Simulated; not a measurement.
A plane-wave DFT run (scalar-relativistic PAW potentials unless the input names others): input and command.

```yaml
crystal:
  lattice:
    - [-3.29071463, 0.0, 0.0]
    - [0.0, 0.0, -4.3368114787]
    - [-0.658142926, -11.0172692002, 0.0]
  atoms:
    - { symbol: Sc, position: [-0.1174518159, 0.75, 0.5872590795] }
    - { symbol: Sc, position: [0.4825481841, 0.75, 0.0872590795] }
    - { symbol: Sc, position: [-0.1825481841, 0.25, 0.9127409205] }
    - { symbol: Sc, position: [0.4174518159, 0.25, 0.4127409205] }
    - { symbol: Al, position: [-0.0639208814, 0.75, 0.3196044069] }
    - { symbol: Al, position: [0.3360791186, 0.75, 0.8196044069] }
    - { symbol: Al, position: [-0.0360791186, 0.25, 0.1803955931] }
    - { symbol: Al, position: [0.3639208814, 0.25, 0.6803955931] }
basis:
  ecutwfc: 420
kpoints:
  mp_grid: { grid: [14, 11, 5] }
hamiltonian:
  xc: pbesol
  hubbard: { sites: [{ species: Sc, l: f, u_eff: 30.0 }] }
scf:
  occupations: { method: gaussian, width: 0.15 }
  max_iter: 100
output:
  forces: true
  eigenvalues: true
  stress: true
```

```bash
dft run input.yaml --threads 2 --pin off --max-ram 5120MiB --backend cpu --events-out ev --progress --plain --runs-dir out
```

Question: What is wrong with this input?

Answer: The program refuses it, because of a U on a shell that isn't there (hamiltonian.hubbard: not typed → {"sites": [{"species": "Sc", "l": "f", "u_eff": 30.0}]}). Without that key it is accepted.

Abridged log:
```
Error: inconsistent input (hamiltonian.hubbard.sites[].l, hamiltonian.hubbard.sites[].shell): the file of Sc doesn't list 4f, and it can't be added: PBE doesn't bind the shell 4f of the free atom, whose level lies at +1.03 eV. Type an atom or ion with it (hamiltonian.pseudopotentials.projection_atoms), take another file or name another shell
```